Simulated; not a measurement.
**Pm-3m: 4 crystals compared**

All 4 crystals share space group Pm-3m (No. 221) and the same kinds of sites, 2 atoms in the primitive cell. They are database entries and needn't be the stable phases. The set is a selection: crystals with unstable modes on a coarse mesh or in a metal were left out. Cells are relaxed by PAW under the functional.

Quantity: harmonic phonons by finite displacements (no LO-TO term; negative means unstable), on a 2×2×2 q mesh. Level: PBEsol, all-electron LAPW, scalar-relativistic.

```
crystal  cell (conventional)    k mesh  smearing (eV)  highest mode (cm⁻¹)  lowest at X (cm⁻¹)  lowest at M (cm⁻¹)  lowest at R (cm⁻¹)  highest at Γ (cm⁻¹)
   CsAu          a = 4.162 Å     6×6×6           none                    ?                   ?                   ?                   ?                    ?
   LiHg          a = 3.258 Å  12×12×12           0.05                  321                52.8                36.0                62.9                  275
   SrHg          a = 3.922 Å  10×10×10           0.08                  120                51.4                33.7                47.3                 90.1
   LuHg          a = 3.589 Å  12×12×12           0.08                  119                59.5                34.1                61.8                 87.1
```

**Question.** What did the calculation give for CsAu?

**Answer.** highest mode = 75.0 cm⁻¹, lowest at X = 37.2 cm⁻¹, lowest at M = 13.5 cm⁻¹, lowest at R = 32.7 cm⁻¹, highest at Γ = 59.1 cm⁻¹.

Keep in mind: no spin-orbit coupling on heavy atoms; a very soft zone-boundary mode, near an instability or sensitive to the mesh (CsAu); responses of metals move with mesh and smearing (LiHg, SrHg, LuHg).

Cost: 4 of the runs behind this (PBEsol phonon) needed 3.3 to 68 min of wall time each, on one thread of various Arm Neoverse and Intel Xeon processors. Launch command: `dft run input.yaml --threads 1 --pin off --max-ram 3072MiB --backend cpu --events-out ev --progress --plain --runs-dir out`. The hosts were shared, so the times are rough. The program was a development build.
